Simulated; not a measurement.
Input and command of a calculation (plane waves; scalar-relativistic PAW potentials unless the input names others):

```yaml
crystal:
  lattice:
    - [4.295823967, 0.0, 0.0]
    - [-2.1479119835, 3.7202926856, 0.0]
    - [0.0, 0.0, 5.1674946726]
  atoms:
    - { symbol: Ba, position: [0.0, 0.0, -0.0030959824] }
    - { symbol: Ga, position: [0.6666666667, 0.3333333333, 0.5436496684] }
    - { symbol: Ge, position: [0.3333333333, 0.6666666667, 0.4445960736] }
    - { symbol: H, position: [0.6666666667, 0.3333333333, 0.8747502404] }
basis:
  ecutwfc: 500
  ecutrho_ratio: 1
kpoints:
  mp_grid: { grid: [9, 9, 8] }
hamiltonian:
  xc: r2scan
scf:
  occupations: { method: gaussian, width: 0.02 }
  max_iter: 75
output:
  forces: true
  eigenvalues: true
  stress: true
```

```bash
dft run input.yaml --threads 1 --pin off --max-ram 2560MiB --backend cpu --events-out ev --progress --plain --runs-dir out
```

Abridged log:
```
Pseudopotentials: kind: paw
Pseudopotential: Ba, paw, valence charge 10, recommended cutoff 500 eV (meta_gga)
Pseudopotential: Ga, paw, valence charge 13, recommended cutoff 500 eV (meta_gga)
Pseudopotential: Ge, paw, valence charge 14, recommended cutoff 500 eV (meta_gga)
Pseudopotential: H, paw, valence charge 1, recommended cutoff 500 eV (meta_gga)
Functional definition: r2SCAN
Crystal: 4 atoms, lattice volume = 82.585 Å³
Basis set: ecut = 500 eV, 2101 PW (Γ), exchange–correlation on 96×96×120 points (64 copies of the dense FFT grid, shifted against one another)
Bands: 23, of which v1, the nominal top of the filled ones, is band 19 counted from 1 (18 counted from 0)
Symmetry: 6 space group operations
Space group: P3m1 (ITA 156), of the structure as read, at distance tolerance 4.4e-5 Å
k-points: 81 of 648 (time reversal used)
Initial density: superposition of atomic densities (neutral atoms: chi_scale 0, normalization atom), corrected by the library's trained network
Initial wavefunctions: pseudopotential atomic-orbital guess
Functional: x = r2scan, c = r2scan; τ floored in thin density (d = 2e-4 eV/Å³)
SCF iter   1: F=—  HF=-14077.865062 eV  |F-HF|=—  |Δ(HF+E_count)|=         —  Δρ=8.21e-3  dr2=5.84e-2  dr2_τ=2.97e-2  ethr=1.77e-3  ⟨swp⟩=7.8  Hψ=9757  notcnv=0
SCF iter   2: F=—  HF=-14077.901008 eV  |F-HF|=—  |Δ(HF+E_count)|=   3.59e-2  Δρ=2.51e-3  dr2=5.17e-3  dr2_τ=1.27e-4  ethr=1.54e-4  ⟨swp⟩=3.0  Hψ=4612  notcnv=0
SCF iter   3: F=—  HF=-14077.900222 eV  |F-HF|=—  |Δ(HF+E_count)|=   7.86e-4  Δρ=1.74e-3  dr2=1.57e-3  dr2_τ=1.01e-5  ethr=1.36e-5  ⟨swp⟩=2.6  Hψ=3292  notcnv=0
SCF iter   4: F=—  HF=-14077.900777 eV  |F-HF|=—  |Δ(HF+E_count)|=   5.55e-4  Δρ=3.69e-4  dr2=5.01e-5  dr2_τ=8.00e-7  ethr=4.14e-6  ⟨swp⟩=3.1  Hψ=3731  notcnv=0
SCF iter   5: F=—  HF=-14077.900899 eV  |F-HF|=—  |Δ(HF+E_count)|=   1.22e-4  Δρ=1.34e-4  dr2=8.90e-6  dr2_τ=7.06e-8  ethr=1.32e-7  ⟨swp⟩=2.0  Hψ=3321  notcnv=0
SCF iter   6: F=—  HF=-14077.900916 eV  |F-HF|=—  |Δ(HF+E_count)|=   1.68e-5  Δρ=4.03e-5  dr2=8.95e-7  dr2_τ=7.10e-9  ethr=2.34e-8  ⟨swp⟩=2.0  Hψ=3395  notcnv=0
SCF iter   7: F=-14077.900918 eV  HF=-14077.900918 eV  |F-HF|=3.32e-8  |Δ(HF+E_count)|=   1.73e-6  Δρ=7.85e-6  dr2=2.17e-8  dr2_τ=4.89e-10  ethr=2.63e-10  ⟨swp⟩=6.3  Hψ=10000  notcnv=0
SCF 1 converged in 7 iterations: F = -14077.900918 eV  dr2 = 2.17e-8
SCF converged after 7 iterations
Free energy (F): -14077.900918 eV
Harris-Foulkes:  -14077.900918 eV  (|F-HF|=3.32e-8)
Internal energy: -14077.900918 eV  (E = F + TS)
E sigma→0 (E₀):  -14077.900918 eV
Fermi energy:    9.171560 eV
--- Forces (eV/Å), atoms counted from 1 ---
  atom   1  Ba     0.00000000     0.00000000    -0.00532529
  atom   2  Ga     0.00000000     0.00000000    -0.20579564
  atom   3  Ge     0.00000000     0.00000000     0.18998874
  atom   4  H      0.00000000     0.00000000     0.02156638
--- Stress (GPa, compression-positive) ---
       14.744567       0.000000       0.000000
        0.000000      14.744567       0.000000
        0.000000       0.000000      14.923720
  P = ⅓ Tr σ = 14.8043 GPa (148.043 kbar)
```

Question: Find the fault.

Answer: The fault is a density cutoff too low for products of the waves, which reach up to 4 times the waves' cutoff (basis.ecutrho_ratio: not typed → 1, the first being the value of the sound run). Setting it back cures it. The log, from which this was withheld above, says: «Warning: basis.ecutrho_ratio = 1 (ecutrho = 500 eV) is below the records' recommended 2000 eV» «settings of this run that can trade accuracy for cost: basis.ecutrho_ratio < 4. Do not mix this run's numbers with those of runs without the same settings; the input reference describes each key» The run converged all the same, with an energy at zero smearing 468 meV/atom below the reference's, pressure 14.80 GPa, largest force 0.206 eV/Å, gap on the mesh 0.70 eV, so convergence alone doesn't show that an input is right. A reference run on usual settings, whose relaxation ended at this geometry, converged, and the end of its own relaxation has pressure 1.55 GPa, largest force 0.009 eV/Å, gap on the mesh 0.69 eV (its cell was held, or driven to that pressure on purpose).

Time: 30 s on 1 thread of Arm Neoverse V1, with other jobs on the host, peak memory 0.47 GiB.